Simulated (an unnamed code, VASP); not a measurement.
## CuO, level by level in two programs

```xyz
4
Lattice="2.0042 -2.1678 0.0000 2.0042 2.1678 0.0000 0.0000 0.0000 5.1901" Properties=species:S:1:pos:R:3 pbc="T T T"
Cu    1.0021   -1.0839    0.0000
Cu    1.0021    1.0839    2.5950
O     2.0042    0.0000    1.2975
O     2.0042    0.0000    3.8926
```

Change from the starting cell: volume scaled by 1.02.

Single points on this cell with VASP 6.6.1 and the unnamed code. Each row is one pair of runs. Alike in all rows: spin: off; k mesh: 9 × 9 × 5; smearing: fermi-dirac, width 0.05 eV; VASP's potentials, cutoff: VASP PAW PBE potentials, release 64 (Cu, O), 520 eV.

| level | unnamed code's potentials, cutoff | gap on the k mesh at the Fermi level (eV), VASP | gap on the k mesh at the Fermi level (eV), the unnamed code | pressure (GPa), VASP | pressure (GPa), the unnamed code | largest component of the traceless stress (GPa), VASP | largest component of the traceless stress (GPa), the unnamed code |
| --- | --- | --- | --- | --- | --- | --- | --- |
| PBE | unnamed-code PAW, 420 eV | none | none | -0.9 | -1.6 | 0.99 | 1.21 |
| PBE | unnamed-code NC, 1252 eV | none | ? | -0.9 | ? | 0.99 | ? |
| PBE | PseudoDojo standard (PBE files), 1252 eV | none | none | -0.9 | -1.8 | 0.99 | 1.28 |

Q: Fill in what the unnamed code gave in row 2.

A: gap on the k mesh at the Fermi level (eV): none; pressure (GPa): -1.6; largest component of the traceless stress (GPa): 1.19.

A gap of «none» marks a metal or a gap that the smearing closes.

Caveats: the run has no spin polarisation (some rows); semilocal functionals often make such compounds metallic where correlation or magnetic order opens a gap, which also shifts bond lengths (some rows); the pressure holds a Pulay correction of +0.6 GPa for the finite cutoff (unnamed code).

Wall times: PBE single point in the unnamed code (3 runs), 4 to 10 s each on 2 threads. They ran on various AMD EPYC, Arm Neoverse and Intel Xeon processors. Each time covers all that its run computed. The hosts were shared with other jobs. The unnamed code was a development build.
